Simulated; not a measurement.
**NaGaBP₂H₃O₁₀: ⁶⁹Ga nuclear quadrupole resonance**

Cell: a Materials Project structure (computed, not necessarily an observed phase).

Space group C2/c (No. 15); a = 10.6011, b = 8.2378, c = 9.2101 Å, β = 116.46°.

```csv
site,Wyckoff,site symmetry,x,y,z
Na,4e,2,0.5000,0.6303,0.2500
Ga,4c,-1,0.2500,0.7500,0.5000
B,4e,2,0.5000,0.9670,0.7500
H7,4d,-1,0.2500,0.2500,0.5000
H9,8f,1,0.5083,0.8119,0.5750
P,8f,1,0.2266,0.0643,0.6796
O17,8f,1,0.1784,0.9050,0.3109
O21,8f,1,0.3917,0.0763,0.7526
O25,8f,1,0.4381,0.8666,0.6003
O29,8f,1,0.6663,0.6959,0.5442
O33,8f,1,0.1759,0.8925,0.6122
```

One atom of each set is listed; the run and its k-mesh use a cell of 36 atoms with edges of 6.71, 6.71, 9.21 Å.

The numbers come from a DFT calculation (r2SCAN, plane waves and PAW, scalar-relativistic, 500 eV cutoff, Γ-centred 4×4×3 k-points, Fermi–Dirac smearing 0.02 eV).

⁶⁹Ga: I = 3/2, Q = 171.0 mb (year-2017 value). Static lattice, zero field.

Task: Predict the zero-field ⁶⁹Ga lines of each site.

Result: For I = 3/2 there is one line, ν = (|C_Q|/2)(1 + η²/3)^½.

| site | atoms | V_zz (10²¹ V/m²) | C_Q (MHz) | η | line frequencies (MHz) |
| --- | --- | --- | --- | --- | --- |
| Ga | 2 | -3.48 | -14.4 | 0.48 | 7.46 |

Task: And for Ga-71 (I = 3/2, Q = 107.0 mb) on Ga?

Result: C_Q scales with Q to -9.01 MHz, with lines at 4.67 MHz.

At this cell the r2SCAN pressure is -5 GPa, so with r2SCAN the cell would shrink if it were relaxed. The entry's cell may itself be off. The largest force is 0.4 eV/Å, so the atoms aren't at the calculated equilibrium and relaxing them would move these values.

The run behind this (36 atoms in its input) took 81 s of wall time on one thread of Intel Xeon 6975P-C (Granite Rapids). The command was `dft run input.yaml --threads 1 --pin off --max-ram 2560MiB --backend cpu --events-out ev --progress --plain --runs-dir out`. The host was shared with other jobs. The program was a development build.
